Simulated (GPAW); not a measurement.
Here is a GPAW 26.7.0 calculation.

Contents of run.py:

```python
from ase import Atoms
from ase.dft.bandgap import bandgap
from ase.io import write
from ase.units import GPa
from gpaw import GPAW, PW, setup_paths

setup_paths.insert(0, '.')

atoms = Atoms(['Ru', 'Si'],
              cell=[[2.91612407, 0.0, 0.0],
                    [0.0, 2.91612407, 0.0],
                    [0.0, 0.0, 2.91612407]],
              scaled_positions=[[0.0, 0.0, 0.0],
                                [0.5, 0.5, 0.5]],
              pbc=True)

calc = GPAW(mode=PW(600),
            xc='PBEsol',
            kpts={'size': (9, 9, 9), 'gamma': True},
            occupations={'name': 'fermi-dirac', 'width': 0.05},
            nbands=20,
            convergence={'density': 1e-05, 'energy': 1e-05},
            maxiter=150,
            txt='gpaw.txt')
atoms.calc = calc
energy = atoms.get_potential_energy()
forces = atoms.get_forces()
stress = atoms.get_stress()
calc.write('gs.gpw')
write('result.traj', atoms)
print(f'Energy: {energy:.6f} eV')
print('Forces (eV/A):')
print(forces.round(4))
print('Stress (GPa):', (stress / GPa).round(3))
print('Fermi level:', round(calc.get_fermi_level(), 4), 'eV')
print(f'Gap: {bandgap(calc)[0]:.4f} eV, direct: {bandgap(calc, direct=True)[0]:.4f} eV')

path = atoms.cell.bandpath('GXMGRX,MR', npoints=100, eps=1e-4)
bs_calc = calc.fixed_density(kpts=path, symmetry='off', nbands=30,
                             convergence={'bands': 'CBM+6.0', 'eigenstates': 1e-6}, txt='bands.txt')
bs = bs_calc.band_structure()
bs.write('bs.json')
print(f'Gap on the path: {bandgap(bs_calc)[0]:.4f} eV')
```

Potentials or basis: PAW data sets generated in the run's folder for this functional, pw.

Run with:

```sh
$ gpaw-setup -f PBEsol Ru Si
$ OMP_NUM_THREADS=1 python run.py
```

Problem. Predict the pressure.

Solution. -0.2 GPa.

Problem. Estimate the band gap along the path.

Solution. None (metal or under the smearing width).

Levels at the corners of the path, in eV from the Fermi level:
```csv
point,band 6,band 7,band 8,band 9,band 10,band 11,band 12,band 13,band 14
Γ,-5.20,-5.20,-0.93,-0.93,-0.93,2.61,2.61,2.61,9.35
X,-8.36,-4.21,-3.36,-3.36,-0.59,1.10,5.39,8.86,8.86
M,-4.60,-4.30,-4.30,-2.52,-2.52,0.60,3.28,4.38,5.96
Γ,-5.20,-5.20,-0.93,-0.93,-0.93,2.61,2.61,2.61,9.35
R,-7.13,-7.13,-3.24,0.70,0.70,2.75,2.75,2.75,6.43
X,-8.36,-4.21,-3.36,-3.36,-0.59,1.10,5.39,8.86,8.86
M,-4.60,-4.30,-4.30,-2.52,-2.52,0.60,3.28,4.38,5.96
R,-7.13,-7.13,-3.24,0.70,0.70,2.75,2.75,2.75,6.43
```

Run time: the PBEsol band structure behind this (2 atoms in its input) needed 67 s (wall time) on one thread of Intel Xeon at 2.5 GHz (Skylake/Cascade Lake). The host was shared with other jobs.
